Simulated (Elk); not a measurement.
# LiVS$_{2}$: computed DOS

Space group P-3m1 (No. 164). a = 3.380 Å, b = 3.380 Å, c = 6.138 Å, α = 90.00°, β = 90.00°, γ = 120.00°
```tsv
atom	site	symmetry	x	y	z
Li	1b	-3m.	0.0000	0.0000	0.5000
V	1a	-3m.	0.0000	0.0000	0.0000
S	2d	3m.	0.3333	0.6667	0.2350
```

The runs use the primitive cell with vectors (3.380, 0.000, 0.000), (-1.690, 2.927, 0.000), (0.000, 0.000, 6.138) Å, to which the k mesh refers.

The geometry is COD entry 1528269, unchecked; take it as a test cell.

Runs of this kind can end on a higher state of the open shell or of the magnetic order, so this needn't be the ground state of the method.

Computed with DFT, PBE, all-electron APW+lo, Dirac cores, scalar-relativistic bands in Elk 11.2.3 with local patches.

The runs use a Γ-centred 11×11×6 k mesh, Fermi–Dirac smearing of 0.0272 eV, R·Kmax = 8 on the mean sphere radius, lmax = 10, spin-polarised from start moments V2 up, ending with a cell moment of 1.81 μB; Elk's stock basis has no local orbital for empty d or f shells, so empty levels can lie too high; no run of a second program bears this one out, and levels, gaps and moments can depend on Elk's basis and start.

States per eV and cell, averaged over 0.4 eV, from -6.7 to 5.9 eV, with energies (bin centres) from the Fermi level; empty bins are left out. The partial columns, the largest 4 alone, are parts inside the muffin-tin spheres by angular momentum, or the part between the spheres (interstitial), summed over atoms of an element and both spins.

```csv
E (eV),spin-up,spin-down,interstitial,V d,S p,S d
-6.6,0.08,0.00,0.04,0.01,0.03,0.00
-6.2,0.50,0.20,0.37,0.04,0.24,0.00
-5.8,1.04,0.71,0.91,0.10,0.61,0.00
-5.4,1.63,1.48,1.59,0.18,1.14,0.01
-5.0,1.19,1.54,1.36,0.17,1.03,0.01
-4.7,1.04,0.87,0.89,0.18,0.73,0.01
-4.3,1.48,1.27,1.22,0.32,1.07,0.01
-3.9,1.66,1.47,1.30,0.45,1.25,0.02
-3.5,2.22,1.75,1.48,0.74,1.62,0.02
-3.1,1.70,2.25,1.46,0.64,1.71,0.02
-2.7,1.34,1.67,1.16,0.33,1.39,0.02
-2.3,0.91,1.12,0.77,0.19,0.98,0.01
-2.0,0.48,0.64,0.40,0.14,0.54,0.01
-1.6,0.35,0.36,0.22,0.17,0.29,0.01
-1.2,0.89,0.18,0.27,0.57,0.20,0.02
-0.8,1.24,0.05,0.28,0.82,0.15,0.02
-0.4,1.21,0.05,0.24,0.81,0.18,0.01
0.0,2.77,0.41,0.53,2.26,0.32,0.03
0.4,1.60,0.98,0.46,1.87,0.18,0.03
0.7,0.01,1.08,0.26,0.72,0.07,0.03
1.1,0.41,1.15,0.33,1.04,0.13,0.03
1.5,1.42,2.15,0.67,2.44,0.31,0.07
1.9,1.72,2.29,0.68,2.75,0.42,0.07
2.3,1.38,1.89,0.59,2.07,0.44,0.07
2.7,0.26,1.69,0.34,1.23,0.28,0.04
3.1,0.00,1.08,0.17,0.72,0.14,0.02
3.4,0.00,0.20,0.03,0.14,0.02,0.00
3.8,0.01,0.00,0.01,0.00,0.00,0.00
4.2,0.14,0.03,0.11,0.00,0.00,0.01
4.6,0.34,0.17,0.32,0.02,0.02,0.04
5.0,0.65,0.37,0.64,0.06,0.04,0.08
5.4,1.01,0.72,1.08,0.10,0.09,0.15
5.8,1.08,1.10,1.35,0.12,0.13,0.18
```

(1) Which of the resolved shells contributes most within 0.3 eV of the Fermi level?

(2) Where is the centre of the filled V d states between -15 eV and the top of the filled states?

Results:

(1) V d, with 72 % of all states there; S p follows with 9 %.

(2) -2.39 eV from the Fermi level.

Cost: the Elk run behind this (4 atoms in its input) needed 31 min (wall time) on one thread (processor not recorded).
